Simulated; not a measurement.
Runs of the program on RuN. Symmetry: F-43m, No. 216, cubic system. Conventional cell: a = 4.564 Å, b = 4.564 Å, c = 4.564 Å, α = 90.00°, β = 90.00°, γ = 90.00°. Around Ru (site symmetry -43m) lie 4 N at 1.98 Å. Around N (site symmetry -43m) lie 4 Ru at 1.98 Å. The cell comes from a database or a generator and needn't be the stable form of this composition.

| task | level | U | cell | cutoff (eV) | smearing | gap on the mesh (eV) | pressure (GPa) |
| --- | --- | --- | --- | --- | --- | --- | --- |
| density of states | PBEsol | - | atoms moved at random, drawn with an rms of 0.02 Å | 420 | fermi-dirac 0.05 eV | none | -11.2 |
| single point | PBE | - | as given | 409 | gaussian 0.05 eV | none | -2.9 |
| single point | PBEsol | - | as given | 409 | gaussian 0.05 eV | none | -11.4 |
| density of states | r2SCAN+U | Ru d U = 0.0 eV | as given | 409 | fermi-dirac 0.05 eV | none | (a) |

Alike in all rows: potentials or basis all-electron LAPW, scalar-relativistic; no spin polarisation; k mesh 10 × 10 × 10; basis error allowed 0.001 eV/atom.

Question: Fill in the values left out.

Answer: (a) -6.8.

Caveats: U is the effective U less J, on atomic orbitals that reach past the spheres (some runs); U without spin polarisation on a metal has little footing (some runs).

A k mesh can miss the band edges, and the runs leave out spin-orbit coupling on Ru.

A gap of «none» marks a metal or a gap under the smearing width.

Cost: 4 timed runs behind this (inputs of 2 atoms) took 16 s to 3.6 min of wall time each, on one thread of Intel Xeon at 2.7 GHz. Among them: PBE single point, 16 s; PBEsol single point, 16 s. Launch command: `dft run input.yaml --threads 1 --pin off --max-ram 3072MiB --backend cpu --events-out ev --progress --plain --runs-dir out`. This isn't a like-for-like benchmark. The hosts were shared with other jobs. The program was a development build.
